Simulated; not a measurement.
## NaVSe2 (R-3m): majority and minority states

```xyz
4
Lattice="1.8815 1.0863 6.7705 -1.8815 1.0863 6.7705 0.0000 -2.1726 6.7705" Properties=species:S:1:pos:R:3 pbc="T T T"
Na    0.0000    0.0000   10.1558
V     0.0000    0.0000    0.0000
Se    0.0000    0.0000    5.3600
Se    0.0000    0.0000   14.9517
```

The geometry is a structure from the Materials Project, held fixed and not relaxed.

Functional, mesh and filling: PBE, 9×9×9 k mesh, Fermi–Dirac smearing of 0.05 eV. LAPW is all-electron LAPW. Site moments are integrated in spheres about the atoms. Start moments (μB): V2 2. DFT+U (Dudarev's form): U = 4.0 eV on V d.

Density of states, smoothed by a Gaussian of 0.15 eV:

```
E − E_F (eV)  majority (states/eV/cell)  minority (states/eV/cell)
       -7.00                       0.00                       0.00
       -6.70                       0.00                       0.00
       -6.40                       0.00                       0.00
       -6.10                       0.11                       0.00
       -5.80                       0.57                       0.00
       -5.50                       0.90                       0.01
       -5.20                       0.96                       0.26
       -4.90                       1.47                       0.90
       -4.60                       1.54                       1.67
       -4.30                       1.05                       2.17
       -4.00                       1.25                       0.88
       -3.70                       2.54                       0.72
       -3.40                       2.37                       1.05
       -3.10                       2.27                       1.37
       -2.80                       2.21                       2.06
       -2.50                       2.10                       3.05
       -2.20                       1.97                       2.21
       -1.90                       1.74                       1.49
       -1.60                       1.37                       1.02
       -1.30                       1.04                       0.69
       -1.00                       0.74                       0.34
       -0.70                       0.42                       0.11
       -0.40                       0.05                       0.00
       -0.10                       0.00                       0.00
        0.20                       0.00                       0.00
        0.50                       0.56                       0.00
        0.80                       2.39                       0.00
        1.10                       1.87                       0.00
        1.40                       1.97                       0.23
        1.70                       2.27                       1.63
        2.00                       0.87                       1.62
        2.30                       0.07                       1.91
        2.60                       0.00                       2.30
        2.90                       0.00                       3.52
        3.20                       0.03                       2.88
        3.50                       0.15                       2.10
        3.80                       0.34                       0.64
        4.10                       0.62                       0.37
        4.40                       0.99                       0.63
```

Task: What spin moment does the cell carry?

Result: 2.00 μB. Site moments (μB): Na1 -0.01, V2 2.08, Se3 -0.09, Se4 -0.09.

Löwdin populations of d and f shells (filled inner shells left out):

```
shell    up  down
V2 3d  2.87  0.63
```

The state reached may lie above the lowest one, so it isn't offered as the ground state. These are results for the start and cell typed. The real compound can order otherwise, in a larger cell, or not at all, since semilocal functionals without spin fluctuations often overstate magnetism; near a collapse of the moment, mesh and smearing move it by tens of per cent.

Run time: the run behind this (4 atoms in its input) took 11 min (wall time) on 2 threads of AMD EPYC 7R43 (Zen 3), with a peak memory of 2.4 GiB. Command: `dft run input.yaml --threads 2 --pin off --max-ram 6144MiB --backend cpu --events-out ev --progress --plain --runs-dir out`. The host was shared with other jobs. The program was a development build.
